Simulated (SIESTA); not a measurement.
# NiO (Fm-3m) in SIESTA: further runs, part 4 of 4

SIESTA 5.4.2. Earlier steps stand in the parts before.

## (9) Single point, PBE, collinear spin, ferromagnetic start, 9.26 Å³/atom

NiO.fdf

```
SystemName                      NiO
SystemLabel                     NiO
NumberOfSpecies                 2
NumberOfAtoms                   2
%block ChemicalSpeciesLabel
  1  28 Ni
  2   8 O
%endblock ChemicalSpeciesLabel

LatticeConstant                 1.0 Ang
%block LatticeVectors
     0.0000000000     2.0997159621     2.0997159621
     2.0997159621     0.0000000000     2.0997159621
     2.0997159621     2.0997159621     0.0000000000
%endblock LatticeVectors
AtomicCoordinatesFormat         Fractional
%block AtomicCoordinatesAndAtomicSpecies
     0.0000000000     0.0000000000     0.0000000000  1  Ni
     0.5000000000     0.5000000000     0.5000000000  2  O
%endblock AtomicCoordinatesAndAtomicSpecies

%block kgrid.MonkhorstPack
    8   0   0  0.0
    0   8   0  0.0
    0   0   8  0.0
%endblock kgrid.MonkhorstPack
XC.Functional                   GGA
XC.Authors                      PBE
PAO.BasisSize                   SZ
PAO.EnergyShift                 0.002 Ry
Mesh.Cutoff                     800 Ry
Spin                            polarized
%block DM.InitSpin
    1   1.000
    2   0.000
%endblock DM.InitSpin
OccupationFunction              FD
ElectronicTemperature           0.05 eV
MaxSCFIterations                200
SCF.MustConverge                false
SCF.Mixer.Method                Pulay
SCF.Mixer.Weight                0.1
SCF.Mixer.History               10
SCF.DM.Tolerance                5.0e-05
SCF.H.Tolerance                 1.0e-03 eV
WriteForces                     true
Charge.Mulliken                 end
```

Potentials or basis: PseudoDojo 0.4 standard (PBE files), SZ (energy shift 0.002 Ry).

Started as:

```
$ siesta NiO.fdf > NiO.out 2>&1
```

Run time: 17 s. Hardware: 1 thread of Arm Neoverse V2, shared host; peak memory 0.19 GiB.

Results (log left out):

```yaml
Free_energy: -5010.4713 eV
Pressure: 5.6 GPa
Band_gap_on_the_k_mesh: none (metal or under the smearing width)
Net_moment: 0.73 μB per cell
Site_moments: Ni +0.61; O +0.12 μB
```

Caveat: the basis has no polarisation orbitals; short orbitals over semicore shells can move pressures by several GPa; the basis of atomic orbitals isn't converged, which shifts pressures, moduli and gaps; a cell with one magnetic atom can't hold antiferromagnetic order, which such compounds often take; semilocal functionals often make such compounds metallic where correlation or magnetic order opens a gap, which also shifts bond lengths.

## (10) Single point, PBE, collinear spin, ferromagnetic start, 9.44 Å³/atom

Changes to NiO.fdf since step 9:

```diff
@@ -11,5 +11,5 @@
 %block LatticeVectors
-     0.0000000000     2.0997159621     2.0997159621
-     2.0997159621     0.0000000000     2.0997159621
-     2.0997159621     2.0997159621     0.0000000000
+     0.0000000000     2.1133508634     2.1133508634
+     2.1133508634     0.0000000000     2.1133508634
+     2.1133508634     2.1133508634     0.0000000000
 %endblock LatticeVectors
```

Started as:

```
$ siesta < NiO.fdf > NiO.out 2>&1
```

Wall time 15 s (1 thread of Arm Neoverse V2, shared host); peak memory 0.19 GiB.

Results (log left out):

```yaml
Free_energy: -5010.4800 eV
Pressure: 2.1 GPa
Band_gap_on_the_k_mesh: none (metal or under the smearing width)
Net_moment: 0.74 μB per cell
Site_moments: Ni +0.62; O +0.12 μB
```

Caveat: the basis has no polarisation orbitals; short orbitals over semicore shells can move pressures by several GPa; the basis of atomic orbitals isn't converged, which shifts pressures, moduli and gaps; a cell with one magnetic atom can't hold antiferromagnetic order, which such compounds often take; semilocal functionals often make such compounds metallic where correlation or magnetic order opens a gap, which also shifts bond lengths.

## (11) Single point, PBE, collinear spin, ferromagnetic start, 9.62 Å³/atom

Changes to NiO.fdf since step 10:

```diff
@@ -11,5 +11,5 @@
 %block LatticeVectors
-     0.0000000000     2.1133508634     2.1133508634
-     2.1133508634     0.0000000000     2.1133508634
-     2.1133508634     2.1133508634     0.0000000000
+     0.0000000000     2.1268120599     2.1268120599
+     2.1268120599     0.0000000000     2.1268120599
+     2.1268120599     2.1268120599     0.0000000000
 %endblock LatticeVectors
```

Started as:

```
$ siesta < NiO.fdf > NiO.out 2>&1
```

It took 17 s on 1 thread of Arm Neoverse V2, shared host; peak memory 0.19 GiB.

It converged, with:

| Item | Value |
| --- | --- |
| Free energy | -5010.4804 eV |
| Pressure | -1.9 GPa |
| Band gap on the k mesh | none (metal or under the smearing width) |
| Net moment | 0.75 μB per cell |
| Site moments | Ni +0.63; O +0.12 μB |

Caveat: the basis has no polarisation orbitals; short orbitals over semicore shells can move pressures by several GPa; the basis of atomic orbitals isn't converged, which shifts pressures, moduli and gaps; a cell with one magnetic atom can't hold antiferromagnetic order, which such compounds often take; semilocal functionals often make such compounds metallic where correlation or magnetic order opens a gap, which also shifts bond lengths.

## (12) Equation of state, PBE, collinear spin, ferromagnetic start

Potentials or basis: PseudoDojo 0.4 standard (PBE files), SZ (energy shift 0.002 Ry).

No new run: the results of the series are fitted here.

What came out:

```yaml
Equilibrium_volume: 9.53 Å³/atom
Bulk_modulus: 189 GPa
Pressure_derivative_of_the_bulk_modulus: "5.3 (rough: it moves with the points fitted)"
```

Energy against volume, from the lowest point:
| volume (Å³/atom) | energy (meV/atom) |
| --- | --- |
| 8.531 | 76.98 |
| 8.713 | 49.43 |
| 8.894 | 28.13 |
| 9.076 | 13.26 |
| 9.257 | 4.50 |
| 9.439 | 0.15 |
| 9.620 | 0.00 |

Caveat: the basis has no polarisation orbitals; short orbitals over semicore shells can move pressures by several GPa; the basis of atomic orbitals isn't converged, which shifts pressures, moduli and gaps. PBE usually gives volumes a little too large and moduli too small.

## (13) Equation of state, PBE, collinear spin, ferromagnetic start

run.py

```python
from ase import Atoms
from ase.calculators.siesta import Siesta
from ase.units import Ry, GPa
from ase.eos import EquationOfState

atoms = Atoms(
    ['Ni', 'O'],
    cell=[
        [0.0, 2.0859016414, 2.0859016414],
        [2.0859016414, 0.0, 2.0859016414],
        [2.0859016414, 2.0859016414, 0.0],
    ],
    scaled_positions=[
        [0.0, 0.0, 0.0],
        [0.5, 0.5, 0.5],
    ],
    pbc=True,
)

fdf = {
    'SCFMustConverge': False,
    'DM.InitSpin': ['  1   1.000', '  2   0.000'],
    'OccupationFunction': 'FD',
    'ElectronicTemperature': '0.05 eV',
    'MaxSCFIterations': '200',
    'SCF.Mixer.Method': 'Pulay',
    'SCF.Mixer.Weight': '0.1',
    'SCF.Mixer.History': '10',
    'SCF.DM.Tolerance': '5.0e-05',
    'SCF.H.Tolerance': '1.0e-03 eV',
    'WriteForces': 'true',
    'Charge.Mulliken': 'end',
}
calc = Siesta(
    label="NiO",
    command="siesta < PREFIX.fdf > PREFIX.out",
    pseudo_path="pseudos",
    pseudo_qualifier="",
    xc=('GGA', 'PBE'),
    basis_set="DZ",
    mesh_cutoff=800 * Ry,
    energy_shift=0.002 * Ry,
    kpts=[8, 8, 8],
    spin="collinear",
    fdf_arguments=fdf,
)
atoms.calc = calc

cell0 = atoms.cell.copy()
volumes, energies = [], []
for x in [0.94, 0.96, 0.98, 1.0, 1.02, 1.04, 1.06]:
    atoms.set_cell(cell0 * x ** (1 / 3), scale_atoms=True)
    volumes.append(atoms.get_volume() / len(atoms))
    energies.append(atoms.get_potential_energy(force_consistent=True) / len(atoms))
    print(f"V = {volumes[-1]:.5f} A^3/atom   F = {energies[-1]:.6f} eV/atom", flush=True)
v0, e0, b0 = EquationOfState(volumes, energies, eos="birchmurnaghan").fit()
print(f"v0 = {v0:.4f} A^3/atom, e0 = {e0:.5f} eV/atom, B0 = {b0 / GPa:.1f} GPa")
```

Potentials or basis: PseudoDojo 0.4 standard (PBE files), DZ (energy shift 0.002 Ry).

Started as:

```
$ python run.py
```

Wall time 2.9 min (1 thread of Arm Neoverse V2, shared host); peak memory 0.21 GiB.

It converged, with:

```
Equilibrium volume                      : 9.29 Å³/atom
Bulk modulus                            : 209 GPa
Pressure derivative of the bulk modulus : 4.1 (rough: it moves with the points fitted)
```

Energy against volume, from the lowest point:
```csv
volume (Å³/atom),energy (meV/atom)
8.531,46.59
8.713,26.33
8.894,11.61
9.076,2.88
9.257,0.00
9.439,1.35
9.620,6.76
```

Caveat: the basis has no polarisation orbitals; semicore shells carry a single zeta, which can move pressures by several GPa and volumes by a few percent; the basis of atomic orbitals isn't converged, which shifts pressures, moduli and gaps. Zero-point motion and thermal expansion aren't in these numbers.

## (14) The runs side by side

```csv
task,level,potentials or basis,k mesh,gap on the mesh (eV),pressure (GPa),moment (μB),V0 of scaled cells (Å³/atom),B0 (GPa)
equation of state,RPBE,"PseudoDojo 0.4 standard (PBE files), DZP (energy shift 0.002 Ry)",8 × 8 × 8,-,-,-,-,-
band structure,PBE,"PseudoDojo 0.4 standard (PBE files), DZ (energy shift 0.002 Ry)",11 × 11 × 11,none,4.3,1.78,-,-
band structure,PBEsol,"PseudoDojo 0.4 standard (PBEsol files), TZP (energy shift 0.002 Ry)",8 × 8 × 8,none,-9.8,1.11,-,-
equation of state,PBE,"PseudoDojo 0.4 standard (PBE files), SZ (energy shift 0.002 Ry)",8 × 8 × 8,-,-,-,9.53,189
equation of state,PBE,"PseudoDojo 0.4 standard (PBE files), DZ (energy shift 0.002 Ry)",8 × 8 × 8,-,-,-,9.29,209
```

Alike in all rows: spin collinear, ferromagnetic start; cell as given; smearing fermi-dirac 0.05 eV; grid cutoff 800 Ry; energy shift 0.002 Ry.

Caveats: the basis of atomic orbitals isn't converged, which shifts pressures, moduli and gaps; semicore shells carry a single zeta, which can move pressures by several GPa and volumes by a few percent (some runs); the basis has no polarisation orbitals (some runs); a cell with one magnetic atom can't hold antiferromagnetic order, which such compounds often take (some runs); semilocal functionals often make such compounds metallic where correlation or magnetic order opens a gap, which also shifts bond lengths (some runs); the minimum lies near or beyond the end of the volumes run (some runs); the potentials were made for another functional, which shifts forces and pressure (some runs).

Total energies depend on the potentials used, so only differences within one code and one set of settings carry meaning.

## (15) Comparison with measurements

Step 4. Measured gap of NiO: 4.3 eV (quoted in “Local correlations, non-local screening, multiplets, and band formation in NiO”, 2012, arxiv:1210.6675). This calculation gives 0.00 eV (-4.30 eV). So large a miss can be the level of theory's own, or it may mean another phase, state or a wrong row. The value is that of PBEsol in an atomic basis (PseudoDojo 0.4 standard (PBEsol files), TZP (energy shift 0.002 Ry)), whose error adds to the functional's, on a finite k mesh, which can miss the band edges, without temperature or zero-point motion. Semilocal functionals fall short of measured gaps as a rule. The run's magnetic order (collinear spin, ferromagnetic start) needn't be the measured crystal's.
